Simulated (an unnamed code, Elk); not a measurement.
## ThH$_{2}$: Kohn–Sham core eigenvalues

```
CELL_PARAMETERS angstrom
-2.05000 2.05000 2.51500
2.05000 -2.05000 2.51500
2.05000 2.05000 -2.51500
ATOMIC_POSITIONS crystal
Th 0.00000 0.00000 0.00000
H 0.75000 0.25000 0.50000
H 0.25000 0.75000 0.50000
```

Atom numbers follow the list: Th1, H2, H3.

The geometry is COD entry 2310939, unchecked; take it as a test cell.

These are results of DFT, PBE, all-electron APW+lo, Dirac cores, scalar-relativistic bands in Elk 11.2.3 with local patches, not measurements.

Sampling and basis: a Γ-centred 8×8×8 k mesh, Fermi–Dirac smearing of 0.0136 eV, R·Kmax = 8 on the mean sphere radius, lmax = 10, no spin polarisation; local orbitals for empty d or f shells were added to the species files; the unnamed code's LAPW agrees with Elk's plain run of this crystal in finding no gap (where the two part, Elk's levels and gaps are left out).

Levels are Kohn–Sham eigenvalues in eV below the Fermi level. Cores are solved by the Dirac equation on point nuclei, without Breit or QED terms; the bands are scalar-relativistic. These are initial-state values: measured binding energies are usually larger (except deep s levels of the heaviest atoms), while splittings and shifts carry over better.

List the core levels of Th1.

1s 109812.7, 2s 20335.6, 2p1/2 19589.9, 2p3/2 16154.9, 3s 5091.2, 3p1/2 4753.6, 3p3/2 3966.8, 3d3/2 3430.0, 3d5/2 3268.6, 4s 1275.49, 4p1/2 1124.65, 4p3/2 921.87, 4d3/2 680.95, 4d5/2 643.47, 4f5/2 327.50, 4f7/2 317.94, 5s 276.17, 5p1/2 218.83, 5p3/2 172.39.

What are the spin–orbit splittings of the core shells of Th1?

2p 3435.0 eV, 3p 786.8 eV, 3d 161.4 eV, 4p 202.8 eV, 4d 37.5 eV, 4f 9.6 eV, 5p 46.4 eV.

Wall times with 3 atoms in the input: unnamed code, 17 s on one thread (processor not recorded). The unnamed code was a development build.
